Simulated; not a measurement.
## Point defect: Ni on a B site in BP

Method: DFT PBE, scalar-relativistic, plane waves, PAW. (420 eV cutoff, 2×2×2 k-mesh, shifted by half a step, Gaussian smearing of 0.01 eV, collinear spin)

Host crystal, relaxed:

```cif
data_structure
_symmetry_space_group_name_H-M 'P 1'
_symmetry_Int_Tables_number 1
_cell_length_a 3.2161
_cell_length_b 3.2161
_cell_length_c 3.2161
_cell_angle_alpha 60.000
_cell_angle_beta 60.000
_cell_angle_gamma 60.000
_cell_volume 23.52
loop_
_atom_site_label
_atom_site_type_symbol
_atom_site_fract_x
_atom_site_fract_y
_atom_site_fract_z
_atom_site_occupancy
B1 B 0.00000 0.00000 0.00000 1
P1 P 0.25000 0.25000 0.25000 1
```

Supercell of 32 atoms, rows in host cell vectors: 1 -3 1; -3 1 1; 1 1 -3. Atoms relax at the host's cell, keeping the symmetry that the supercell leaves at the site. The cell is small, so energies carry finite-size errors of tenths of an eV. The host's Kohn–Sham gap is 1.25 eV. Atoms are taken from and returned to the elements' standard states. Charged cells are corrected for image charges with the computed static dielectric tensor (mean 9.3) and aligned with the host's potential at far atoms (alignment terms reach 0.53 eV; the program doubts the alignment in some charges, where it is up to 0.53 eV). No band-filling term is added, and the Fermi level counts from the host's valence band top.

Defect: Ni on a B site at (0.000, 0.000, 0.000) of the host cell.

**Question.** What is the formation energy of the neutral defect?

**Answer.** 2.75 eV.

**Question.** Does the neutral defect carry a moment, and how do its surroundings relax?

**Answer.** It changes the cell's moment by 3.00 μB. The nearest neighbours before are 4 P at 1.97 Å; after relaxation the atoms near the site are 4 P at 2.13 Å; the largest move is 0.16 Å.

**Question.** Charges +1, 0, -1 were computed. Which is stable where in the gap?

**Answer.** Among the charges computed the stable one is 0 at the valence band top, changing to -1 at 0.55 eV. In charge +1 the extra carrier would gain by moving to a band edge of the host, so it isn't bound in the gap. In charge +1, -1 the cell has partly filled bands: a level of the defect may be part filled, the carrier may sit in the host's bands, or levels may cross between the k points, so transitions that involve it are doubtful. Without the alignment that the program doubts, the level (+1/0) would lie at 0.19 eV, inside the gap, so these runs don't decide whether the defect changes charge there. Levels between neighbouring charges: (+1/0) -0.14 eV, (0/-1) 0.55 eV.

Cost: 7 of the runs behind this needed 0.82 to 53 s of wall time each (median 17 s), on 1 to 8 threads of Arm Neoverse V1 or Arm Neoverse V2 (where recorded). For example: PBE single point, 1.7 s on 4 threads; PBE relaxation (3 runs), 35 to 53 s each on 4 threads. Launch command of the longest: `dft run input.yaml --threads 4 --pin off --max-ram 6144MiB --backend cpu --events-out ev --progress --plain --runs-dir out`. Each time covers all that its run computed. Some machines were shared, and the program was a development build.
